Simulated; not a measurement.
**Boltzmann transport of NbRh at constant τ**

The calculation used DFT PBE, scalar-relativistic, plane waves, PAW. Settings: 420 eV plane-wave cutoff, Γ-centred 14×14×12 mesh, Fermi-Dirac smearing of 0.15 eV. No spin polarisation.

Relaxed structure:
```
Nb Rh
1.0
     2.86551    0.00000    0.00000
     0.00000    2.86551    0.00000
     0.00000    0.00000    3.87249
Nb Rh
1 1
Direct
  0.00000 0.00000 0.00000
  0.50000 0.50000 0.50000
```

In a metal these results depend on the k mesh and the smearing.

Constant relaxation time and rigid bands. The levels are interpolated over the whole zone and filled by a Fermi function at the stated temperature, with the chemical potential set by the electron count. Seebeck coefficients of a few μV/K are small differences and uncertain even in sign.

**Question.** Give the Drude plasma energies, the density of states at the chemical potential and σ/τ at 300 K.

**Answer.**
| Item | Value |
| --- | --- |
| Plasma energy xx, yy, zz | 7.39, 7.39, 7.50 eV |
| Density of states (thermally broadened) | 1.69 states/eV/cell |
| Conductivity over τ, xx, yy, zz | 11.2, 11.2, 11.5 ×10²⁰ (Ω·m·s)⁻¹ |

**Question.** And the Seebeck coefficient (μV/K)?

**Answer.**
| T (K) | Sxx | Syy | Szz |
| --- | --- | --- | --- |
| 300 | 1.6 | 1.6 | 2.8 |
| 600 | 3.0 | 3.0 | 5.9 |
| 900 | 4.4 | 4.4 | 9.0 |

Cost: 3 timed runs behind this took 2.7 s to 3.5 min of wall time each, on 1 to 4 threads (processor not recorded). Of these: PBE single point, 3.5 min on one thread. The program was a development build.
